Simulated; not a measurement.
# Point defect: Ti on a Si site in ZrSiO4

The calculation used DFT PBE, scalar-relativistic, plane waves, PAW. Settings: 420 eV cutoff, 2×2×2 k-mesh, shifted by half a step, Gaussian smearing of 0.01 eV, collinear spin.

Host crystal, relaxed:

```cif
data_structure
_symmetry_space_group_name_H-M 'P 1'
_symmetry_Int_Tables_number 1
_cell_length_a 5.6005
_cell_length_b 5.6005
_cell_length_c 5.6005
_cell_angle_alpha 106.810
_cell_angle_beta 106.810
_cell_angle_gamma 114.937
_cell_volume 134.29
loop_
_atom_site_label
_atom_site_type_symbol
_atom_site_fract_x
_atom_site_fract_y
_atom_site_fract_z
_atom_site_occupancy
Zr1 Zr 0.00000 0.00000 0.00000 1
Zr2 Zr 0.75000 0.25000 0.50000 1
Si1 Si 0.50000 0.50000 0.00000 1
Si2 Si 0.25000 0.75000 0.50000 1
O1 O 0.13591 0.31967 0.81624 1
O2 O 0.06967 0.75342 0.68376 1
O3 O 0.06967 0.38591 0.31624 1
O4 O 0.50342 0.31967 0.18376 1
O5 O 0.68033 0.49658 0.81624 1
O6 O 0.61409 0.93033 0.68376 1
O7 O 0.24658 0.93033 0.31624 1
O8 O 0.68033 0.86409 0.18376 1
```

Supercell of 48 atoms, rows in host cell vectors: 0 -1 1; 1 0 -1; 1 2 1. Atoms relax at the host's cell, keeping the symmetry that the supercell leaves at the site. The cell is small, so energies carry finite-size errors of tenths of an eV. The host's Kohn–Sham gap is 4.59 eV.

Starting moments were lost in some runs.

Defect: Ti on a Si site, charge -1.

Command:

```bash
dft run input.yaml --threads 4 --pin off --max-ram 10240MiB --backend cpu --events-out ev --progress --plain --runs-dir out
```

The input:

```yaml
crystal:
  lattice:
    - [0.0, 6.6775194981, -6.0234748228]
    - [-6.6775194981, 0.0, 6.0234748228]
    - [6.6775194981, 0.0, 6.0234748228]
  atoms:
    - { symbol: Zr, position: [0.5, 0.7462782978, 0.2462782978] }
    - { symbol: Zr, position: [0.0, 0.5, 0.5] }
    - { symbol: Zr, position: [0.5, 0.2537217022, 0.7537217022] }
    - { symbol: Zr, position: [0.0, 0.0, 0.0] }
    - { symbol: Zr, position: [0.5, 0.3815100215, 0.3774073109] }
    - { symbol: Zr, position: [0.0041027106, 0.1225926891, 0.6225926891] }
    - { symbol: Zr, position: [0.5, 0.8774073109, 0.8815100215] }
    - { symbol: Zr, position: [-0.0041027106, 0.6184899785, 0.1184899785] }
    - { symbol: Ti, position: [0.5, 1.0, 0.5], spin: 2.0 }
    - { symbol: Si, position: [0.0, 0.75, 0.75] }
    - { symbol: Si, position: [0.5, 0.5, 0.0] }
    - { symbol: Si, position: [0.0, 0.25, 0.25] }
    - { symbol: Si, position: [1.0028748784, 0.873463815, 0.373463815] }
    - { symbol: Si, position: [0.5, 0.6294110634, 0.626536185] }
    - { symbol: Si, position: [-0.0028748784, 0.3705889366, 0.8705889366] }
    - { symbol: Si, position: [0.5, 0.126536185, 0.1294110634] }
    - { symbol: O, position: [0.304529366, 0.8009219068, 0.3009219068] }
    - { symbol: O, position: [0.8163718393, 0.5708838273, 0.5662909221] }
    - { symbol: O, position: [0.3165119247, 0.3187164252, 0.8187164252] }
    - { symbol: O, position: [0.8163718393, 0.0662909221, 0.0708838273] }
    - { symbol: O, position: [0.0050356176, 0.6931944621, 0.3772980029] }
    - { symbol: O, position: [0.5, 0.448964435, 0.6309102815] }
    - { symbol: O, position: [-0.0050356176, 0.1881588445, 0.8722623853] }
    - { symbol: O, position: [0.5, 0.9435848461, 0.1296209042] }
    - { symbol: O, position: [1.0050356176, 0.8772980029, 0.1931944621] }
    - { symbol: O, position: [0.5, 0.6296209042, 0.4435848461] }
    - { symbol: O, position: [-0.0050356176, 0.3722623853, 0.6881588445] }
    - { symbol: O, position: [0.5, 0.1309102815, 0.948964435] }
    - { symbol: O, position: [0.1836281607, 0.254511988, 0.2499190828] }
    - { symbol: O, position: [0.695470634, -0.0036074591, 0.4963925409] }
    - { symbol: O, position: [0.1836281607, 0.7499190828, 0.754511988] }
    - { symbol: O, position: [0.6834880753, 0.5022045005, 0.0022045005] }
    - { symbol: O, position: [0.5, 0.1990780932, 0.5036074591] }
    - { symbol: O, position: [1.0045929052, 0.9337090779, 0.7500809172] }
    - { symbol: O, position: [0.5, 0.6812835748, 0.9977954995] }
    - { symbol: O, position: [0.9954070948, 0.4291161727, 0.245488012] }
    - { symbol: O, position: [0.1860360581, 0.0564151539, 0.5564151539] }
    - { symbol: O, position: [0.6841035408, 0.8118411555, 0.8068055379] }
    - { symbol: O, position: [0.1819458465, 0.551035565, 0.051035565] }
    - { symbol: O, position: [0.6841035408, 0.3068055379, 0.3118411555] }
    - { symbol: O, position: [0.8180541535, 0.8690897185, 0.3690897185] }
    - { symbol: O, position: [0.3158964592, 0.6277376147, 0.6227019971] }
    - { symbol: O, position: [0.8139639419, 0.3703790958, 0.8703790958] }
    - { symbol: O, position: [0.3158964592, 0.1227019971, 0.1277376147] }
    - { symbol: O, position: [0.0045929052, 0.2500809172, 0.4337090779] }
    - { symbol: O, position: [0.5, 1.0036074591, 0.6990780932] }
    - { symbol: O, position: [0.9954070948, 0.745488012, 0.9291161727] }
    - { symbol: O, position: [0.5, 0.4977954995, 0.1812835748] }
  host:
    lattice:
      - [-3.3387597491, 3.3387597491, 3.0117374114]
      - [3.3387597491, -3.3387597491, 3.0117374114]
      - [3.3387597491, 3.3387597491, -3.0117374114]
    atoms:
      - { symbol: Zr, position: [0.0, 0.0, 0.0] }
      - { symbol: Zr, position: [0.75, 0.25, 0.5] }
      - { symbol: Si, position: [0.5, 0.5, 0.0] }
      - { symbol: Si, position: [0.25, 0.75, 0.5] }
      - { symbol: O, position: [0.1359051605, 0.3196650584, 0.8162401022] }
      - { symbol: O, position: [0.0696650584, 0.7534249562, 0.6837598978] }
      - { symbol: O, position: [0.0696650584, 0.3859051605, 0.3162401022] }
      - { symbol: O, position: [0.5034249562, 0.3196650584, 0.1837598978] }
      - { symbol: O, position: [0.6803349416, 0.4965750438, 0.8162401022] }
      - { symbol: O, position: [0.6140948395, 0.9303349416, 0.6837598978] }
      - { symbol: O, position: [0.2465750438, 0.9303349416, 0.3162401022] }
      - { symbol: O, position: [0.6803349416, 0.8640948395, 0.1837598978] }
total_charge: -1
basis:
  ecutwfc: 420
  xc_grid: 2
kpoints:
  mp_grid: { grid: [2, 2, 2], shift: [0.5, 0.5, 0.5] }
hamiltonian:
  xc: pbe
scf:
  occupations: { method: gaussian, width: 0.01 }
output:
  forces: true
  stress: false
  eigenvalues: true
  populations: true
  charged_corrections:
    defect_position: [0.5, 1.0, 0.5]
    epsilon: [[13.9347, 0.0, 0.0], [0.0, 13.9347, 0.0], [0.0, 0.0, 12.8306]]
  write_density: true
  write_potential: true
  elf: true
  volumetric_format: npy
magnetization:
  spin_polarized: true
relax:
  adjacent_minimum: "off"
  f_tol: 0.025
  max_steps: 45
```

From the output:

```
Warning: RAYON_NUM_THREADS=4 ignored (pool sized by the plan → 4); use --threads N
Crystal: 48 atoms, lattice volume = 537.165 Å³
Basis set: ecut = 420 eV, 10469 PW (Γ), exchange–correlation on 128×128×128 points (8 copies of the dense FFT grid, shifted against one another)
Bands: 214, of which v1, the nominal top of the filled ones, is band 165 counted from 1 (164 counted from 0)
Symmetry: 8 space group operations
Space group: I-42m (ITA 121), of the structure as read, at distance tolerance 8.1e-5 Å
k-points: 3 of 8 (time reversal used)
relax step   1: F+E_penalty+E_count = -58637.40838812 eV  Δ(F+E_penalty+E_count) = +0.000e0 eV  max|allowed force component| = 8.361e-1 eV/Å  Δτ_max = 0.0000 Å
relax step   2: F+E_penalty+E_count = -58637.52583416 eV  Δ(F+E_penalty+E_count) = -1.174e-1 eV  max|allowed force component| = 4.925e-1 eV/Å  Δτ_max = 0.0217 Å
relax step   3: F+E_penalty+E_count = -58637.57297142 eV  Δ(F+E_penalty+E_count) = -4.714e-2 eV  max|allowed force component| = 1.569e-1 eV/Å  Δτ_max = 0.0376 Å
relax step   4: F+E_penalty+E_count = -58637.57718308 eV  Δ(F+E_penalty+E_count) = -4.212e-3 eV  max|allowed force component| = 3.278e-2 eV/Å  Δτ_max = 0.0093 Å
relax step   5: F+E_penalty+E_count = -58637.57784788 eV  Δ(F+E_penalty+E_count) = -6.648e-4 eV  max|allowed force component| = 2.831e-2 eV/Å  Δτ_max = 0.0122 Å
relax step   6: F+E_penalty+E_count = -58637.57804382 eV  Δ(F+E_penalty+E_count) = -1.959e-4 eV  max|allowed force component| = 2.917e-2 eV/Å  Δτ_max = 0.0039 Å
relax step   7: F+E_penalty+E_count = -58637.57821894 eV  Δ(F+E_penalty+E_count) = -1.751e-4 eV  max|allowed force component| = 4.467e-3 eV/Å  Δτ_max = 0.0017 Å
relax step   8: F+E_penalty+E_count = -58637.57821903 eV  Δ(F+E_penalty+E_count) = -8.156e-8 eV  max|allowed force component| = 4.397e-3 eV/Å  Δτ_max = 0.0000 Å
SCF converged after 3 iterations
Free energy (F): -58637.578219 eV
E sigma→0 (E₀):  -58637.578219 eV
Fermi energy:    12.326422 eV
```

The relaxation gained 0.17 eV in 8 steps. Time: 6.9 min on 4 threads of Arm Neoverse V2, on a shared host, peak memory 2.6 GiB.